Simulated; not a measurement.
NaHF2 under changes of volume

One of the cells (11.976 Å³/atom); the others are scaled copies at fixed shape and fractional positions:

```
Na F H
1.0
     1.73700    1.00286    4.58333
    -1.73700    1.00286    4.58333
     0.00000   -2.00571    4.58333
Na F H
1 2 1
Direct
  0.00000 0.00000 0.00000
  0.58240 0.58240 0.58240
  0.41760 0.41760 0.41760
  0.50000 0.50000 0.50000
```

* Program: an electronic-structure code
* Functional: PBE
* Potentials or basis: built-in PAW
* Cutoff: 420 eV (not typed: the program's choice for these potentials)
* k mesh: 9 × 9 × 9
* Occupations: fermi-dirac, width 0.05 eV
* Spin: no spin polarisation

| volume (Å³/atom) | energy over the lowest point (meV/atom) | pressure (GPa) | gap on the mesh (eV) | largest force (eV/Å) |
| --- | --- | --- | --- | --- |
| 11.257 | 20.22 | 5.9 | 7.20 | 0.847 |
| 11.497 | 12.47 | 4.5 | 7.12 | 0.652 |
| 11.736 | 6.77 | 3.2 | 7.05 | 0.469 |
| 11.976 | ? | ? | ? | ? |
| 12.216 | 0.68 | 0.9 | 6.90 | 0.134 |
| 12.455 | 0.00 | 0.0 | 6.82 | 0.019 |
| 12.695 | 0.67 | -0.9 | 6.76 | 0.163 |

Question: What does the run at 11.976 Å³/atom give?

Answer: Energy over the lowest point 2.87 meV/atom; pressure 2.0 GPa; gap on the mesh 6.97 eV; largest force 0.296 eV/Å.

Worked out: A Birch-Murnaghan fit of order 3 (a polynomial in V^(-2/3)) to the other rows has its minimum at 12.45 Å³/atom with B0 = V·E''(V) = 48 GPa and B' = 4.0 at fixed shape and positions, which overstates the stiffness. It gives 2.89 meV/atom at 11.976 Å³/atom, against the run's 2.87, and -dE/dV = 2.0 GPa, against 2.0. A straight line through the other rows of the gap, of slope -3.69 eV per unit of ln V, gives 6.97 eV, against the run's 6.97.

Energies are extrapolated to zero smearing.

Caveats: odd divisions of the mesh miss points on the zone boundary, where band edges often lie, so the gap on the mesh can be too wide.

A mesh can miss the band edges.

Cost: 7 timed runs behind this (PBE single point; inputs of 4 atoms) took 1.5 to 2.3 s of wall time each (median 2 s), on 2 threads of Intel Xeon at 2.7 GHz. Launch command: `dft run input.yaml --threads 2 --pin off --max-ram 5120MiB --backend cpu --events-out ev --progress --plain --runs-dir out`. The hosts were shared with other jobs. The program was a development build.
